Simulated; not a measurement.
Input and command of a plane-wave DFT calculation:

```yaml
crystal:
  lattice:
    - [2.842, 0.0, 0.0]
    - [0.0, 2.842, 0.0]
    - [0.0, 0.0, 3.809]
  atoms:
    - { symbol: Nb, position: [0.0, 0.0, -0.0525072197] }
    - { symbol: Rh, position: [0.5, 0.5, 0.5] }
basis:
  ecutwfc: 420
kpoints:
  mp_grid: { grid: [16, 16, 12] }
hamiltonian:
  xc: pbesol
scf:
  occupations: { method: gaussian, width: 0.15 }
output:
  forces: true
  stress: true
  eigenvalues: true
```

```bash
dft run input.yaml --threads 1 --pin off --max-ram 2560MiB --backend cpu --events-out ev --progress --plain --runs-dir out
```

Processor: Arm Neoverse V2, 1 thread, on a host shared with other jobs.

Task: Estimate time, memory and problem size.

Result: About 12 s on 1 thread of Arm Neoverse V2, with other jobs on the host, peak memory 0.46 GiB. It solves 19 bands at 315 k points (the mesh reduced by symmetry) with about 617 plane waves, in 6 SCF iterations.
